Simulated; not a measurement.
MnSe: the effect of Hubbard term

MnSe:

```
Se Mn
1.0
     0.00000    2.73429    2.73429
     2.73429    0.00000    2.73429
     2.73429    2.73429    0.00000
Se Mn
1 1
Direct
  0.50000 0.50000 0.50000
  0.00000 0.00000 0.00000
```

The cell is a database's computed one.

Alike in all runs:

```yaml
Program: an electronic-structure code
Task: density of states
Functional: PBEsol
Potentials_or_basis: all-electron LAPW, scalar-relativistic
Cutoff: 232 eV
Density_cutoff: 927 eV
Basis_error_allowed: 0.001 eV/atom
k_mesh: 8 × 8 × 8
Occupations: fermi-dirac, width 0.05 eV
Spin: collinear spin, ferromagnetic start
Starting_moments: "[0.0, 4.0] μB"
```

Problem. One run gave: gap on the mesh 0.23 eV; pressure 3.3 GPa. Which Hubbard term did it use?
A. Mn d U = 4 eV
B. Mn d U = 2 eV
C. Mn d U = 8 eV
D. Mn d U = 6 eV

Solution. C.

```tsv
Hubbard term	gap on the mesh (eV)	pressure (GPa)
Mn d U = 2 eV	none	-1.5
Mn d U = 4 eV	0.12	0.3
Mn d U = 6 eV	0.20	1.9
Mn d U = 8 eV	0.23	3.3
```

Caveats: the magnetic state may not be the lowest; U is the effective U less J, on atomic orbitals that reach past the spheres; a cell with one magnetic atom can't hold antiferromagnetic order, which such compounds often take.

A k mesh can miss the band edges.

A gap of «none» marks a metal or a gap under the smearing width.

Not every run made on this cell is shown here.

Cost: 4 timed runs behind this (inputs of 2 atoms) took 9.5 to 12 s of wall time each, on 2 threads of Arm Neoverse V2. Launch command: `dft run input.yaml --threads 2 --pin off --max-ram 6144MiB --backend cpu --events-out ev --progress --plain --runs-dir out`. The hosts were shared, so the times are rough. The program was a development build.
